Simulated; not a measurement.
## Notes on Li2CN2

```
N C Li
1.0
     0.00000    3.68144    0.00000
     3.68144    0.00000    0.00000
     1.84072    1.84072   -4.32747
N C Li
2 1 2
Direct
  0.14190 0.14190 0.71620
  0.85810 0.85810 0.28380
  0.00000 0.00000 0.00000
  0.75000 0.25000 0.50000
  0.25000 0.75000 0.50000
```

Level: PBE, no spin polarisation; 420 eV; 8×8×8 Γ-centred mesh; fermi-dirac occupations (width 0.1 eV); the program, fixed geometry.

(1) What is the band gap?

(2) Where is the largest force?

(3) Is the cell too large or too small?

(4) Is it stable against the elements?

Origin: a database entry at a rescaled volume.

Results:

(1) The gap is 3.75 eV, direct at the points sampled.

(2) The largest is on N1 (and as large on other atoms): 0.59 eV/Å, components (0.00, 0.00, 0.59). It makes 180° with the line to a nearest neighbour, C3 at 1.23 Å, pointing away from it.

(3) The pressure is 2.2 GPa (compression positive), so with the atoms held at these fractions the cell would first expand. The principal stresses 0.8, 0.8, 5.2 GPa differ, so its shape would change too.

(4) -0.68 eV an atom against the elements' usual phases (free molecules for gases, crystals otherwise, with no correction for O₂ or N₂), so it is bound against them; other compounds may still compete. Relaxing would lower it.

The run behind this (5 atoms in its input) took 64 s (wall time) on one thread (processor not recorded). The program was a development build.
